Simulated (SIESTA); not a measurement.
Runs of SIESTA 5.4.2 on TePd. It takes space group P6_3/mmc (No. 194, hexagonal). The conventional cell has a = 4.152 Å, b = 4.152 Å, c = 5.672 Å, α = 90.00°, β = 90.00°, γ = 120.00°. Te (site symmetry -6m2) is surrounded by 6 Pd at 2.79 Å. Around Pd (site symmetry -3m) lie 6 Te at 2.79 Å and 2 Pd at 2.84 Å. 

| task | level | potentials or basis | cell | optimiser | force tolerance | energy shift | gap on the mesh (eV) | pressure (GPa) | V0 of scaled cells (Å³/atom) | B0 (GPa) |
| --- | --- | --- | --- | --- | --- | --- | --- | --- | --- | --- |
| equation of state | LDA | PseudoDojo 0.4 standard (LDA files), DZP (energy shift 0.003 Ry; two zetas on semicore shells) | as given | - | - | 0.003 Ry | - | - | 20.99 | (a) |
| relaxation of cell and atoms | PBEsol | PseudoDojo 0.4 standard (PBEsol files), DZP (energy shift 0.002 Ry) | relaxed | CG | 0.04 eV/Å | 0.002 Ry | none | 0.0 | - | - |
| band structure | PBEsol | PseudoDojo 0.4 standard (PBEsol files), DZP (energy shift 0.003 Ry; two zetas on semicore shells) | as given | - | - | 0.003 Ry | none | 1.7 | - | - |
| equation of state | PBEsol | PseudoDojo 0.4 standard (PBEsol files), DZP (energy shift 0.003 Ry; two zetas on semicore shells) | as given | - | - | 0.003 Ry | - | - | 21.47 | 116 |
| band structure | BLYP | PseudoDojo 0.4 standard (PBE files), DZP (energy shift 0.003 Ry; two zetas on semicore shells) | as given | - | - | 0.003 Ry | none | 14.5 | - | - |
| band structure | LDA | PseudoDojo 0.4 standard (LDA files), DZP (energy shift 0.003 Ry; two zetas on semicore shells) | as given | - | - | 0.003 Ry | none | (b) | - | - |

Alike in all rows: no spin polarisation; k mesh 7 × 7 × 5; smearing fermi-dirac 0.05 eV; grid cutoff 800 Ry.

Question: Estimate the missing entries.

Answer: (a) 124; (b) -1.1.

Caveats: the basis of atomic orbitals isn't converged, which shifts pressures, moduli and gaps; the cell was scaled at fixed shape and fractional positions, which overstates the stiffness of a crystal with free parameters, most of all of layers and chains (some runs); semicore shells carry a single zeta, which can move pressures by several GPa and volumes by a few percent (some runs); the potentials were made for another functional, which shifts forces and pressure (some runs).

A k mesh can miss the band edges, and the runs leave out spin-orbit coupling on Pd, Te.

A gap of «none» marks a metal or a gap under the smearing width.

Not every run made on this cell is shown here.

Wall-clock times with 4 atoms in the input: PBEsol band structure, 95 s; BLYP band structure, 3.7 min; LDA band structure, 4.1 min; PBEsol cell relaxation, 6.6 min; PBEsol equation of state, 8.7 min; LDA equation of state, 30 min. They ran on one thread of various Arm Neoverse and Intel Xeon processors. This isn't a like-for-like benchmark. The hosts were shared, so the times are rough.
